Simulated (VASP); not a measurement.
A run of VASP 6.6.1 is set up as follows.

File INCAR:

```
SYSTEM = TiRh3
  PREC = Accurate
  ENCUT = 520
  EDIFF = 1E-6
  ISMEAR = -1
  SIGMA = 0.1
  LREAL = .FALSE.
  LASPH = .TRUE.
  NELM = 100
  ALGO = Normal
  ISIF = 2
  LWAVE = .FALSE.
  LCHARG = .FALSE.
  GGA = PE
  NBANDS = 36
```

KPOINTS

```
Automatic mesh
0
G
  9 9 9
  0 0 0
```

POSCAR

```
TiRh3
1.0
    3.8378554900      0.0000000000      0.0000000000
    0.0000000000      3.8378554900      0.0000000000
    0.0000000000      0.0000000000      3.8378554900
Ti Rh
1 3
Direct
    0.0000000000      0.0000000000      0.0000000000
    0.0000000000      0.5000000000      0.5000000000
    0.5000000000      0.0000000000      0.5000000000
    0.5000000000      0.5000000000      0.0000000000
```

Potentials or basis: VASP PAW PBE potentials, release 64 (Ti_sv, Rh_pv).

Run with:

```bash
$ cat potpaw_PBE.64/Ti_sv/POTCAR potpaw_PBE.64/Rh_pv/POTCAR > POTCAR
$ mpirun -np 1 vasp_std > vasp.out
```

(1) What does it give for the band gap on the k mesh?

(2) Predict the pressure.

## Answers

(1) none (metal or under the smearing width).

(2) 2.2 GPa.

Time and hardware: the PBE single point behind this (4 atoms in its input) needed 98 s of wall time on one MPI rank of AMD EPYC 7R43 (Zen 3). The host was shared with other jobs, which can slow a run.
